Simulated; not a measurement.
Set up this calculation, as the native input.

```yaml
Task: band structure
Functional: PBE
Potentials_or_basis: JTH PAW
Cutoff: "1380 eV (not typed: the program's choice for these potentials)"
k_mesh: 6 × 6 × 5
Occupations: fermi-dirac, width 0.05 eV
Spin: no spin polarisation
Path: "[[\"G\", \"M\", \"K\", \"G\", \"A\", \"L\", \"H\", \"A\"], [\"L\", \"M\"], [\"K\", \"H\"]]"
Points_for_each_segment_of_the_path: 10
```

Crystal: SiO2.

```xyz
9
Lattice="4.9166 0.0000 0.0000 -2.4583 4.2579 0.0000 0.0000 0.0000 5.4316" Properties=species:S:1:pos:R:3 pbc="T T T"
Si    2.3049    0.0000    3.6211
Si    1.3058    2.2618    0.0000
Si   -1.1524    1.9961    1.8105
O     3.2409    0.6154    2.4561
O     2.7632    2.4989    0.6455
O     1.3708    1.1435    4.2666
O     0.3049    1.7589    1.1650
O     0.7826    3.6424    4.7861
O    -1.0875    3.1144    2.9756
```

The cell comes from a database or a generator and needn't be the stable form of this composition.

The input as run:

input.yaml

```yaml
crystal:
  lattice:
    - [4.9165578074, 0.0, 0.0]
    - [-2.4582789037, 4.2578639604, 0.0]
    - [0.0, 0.0, 5.4316252501]
  atoms:
    - { symbol: Si, position: [0.46879823, 0.0, 0.6666666667] }
    - { symbol: Si, position: [0.53120177, 0.53120177, 0.0] }
    - { symbol: Si, position: [0.0, 0.46879823, 0.3333333333] }
    - { symbol: O, position: [0.73143979, 0.14453836, 0.4521804] }
    - { symbol: O, position: [0.85546164, 0.58690143, 0.1188470667] }
    - { symbol: O, position: [0.41309857, 0.26856021, 0.7855137333] }
    - { symbol: O, position: [0.26856021, 0.41309857, 0.2144862667] }
    - { symbol: O, position: [0.58690143, 0.85546164, 0.8811529333] }
    - { symbol: O, position: [0.14453836, 0.73143979, 0.5478196] }
hamiltonian:
  xc: pbe
  pseudopotentials: { kind: paw, source: jth }
kpoints:
  mp_grid: { grid: [6, 6, 5] }
  band_path:
    path:
      - [[0.0, 0.0, 0.0], [0.5, 0.0, 0.0], [0.3333333333, 0.3333333333, 0.0], [0.0, 0.0, 0.0], [0.0, 0.0, 0.5], [0.5, 0.0, 0.5], [0.3333333333, 0.3333333333, 0.5], [0.0, 0.0, 0.5]]
      - [[0.5, 0.0, 0.5], [0.5, 0.0, 0.0]]
      - [[0.3333333333, 0.3333333333, 0.0], [0.3333333333, 0.3333333333, 0.5]]
    npoints: 10
scf:
  occupations: { method: fermi_dirac, width: 0.05 }
  n_extra_bands: 22
output:
  forces: true
  stress: true
  eigenvalues: true
  fatbands: false
  write_density: true
  write_potential: true
  elf: true
  volumetric_format: npy
```

Potentials or basis: JTH PAW.

Launch:

```sh
$ dft run input.yaml --threads 4 --pin off --max-ram 11264MiB --backend cpu --events-out ev --progress --plain --runs-dir out
```

Results of the run:

The pressure is 3.7 GPa. The largest force is 0.142 eV/Å and the band gap on the k mesh is 5.93 eV, indirect (least direct gap 6.24 eV). The band gap along the path is 5.93 eV, indirect (least direct gap 6.22 eV).

Wall time 53 s on 4 threads of Arm Neoverse V2, with other jobs on the host, peak memory 2.2 GiB.
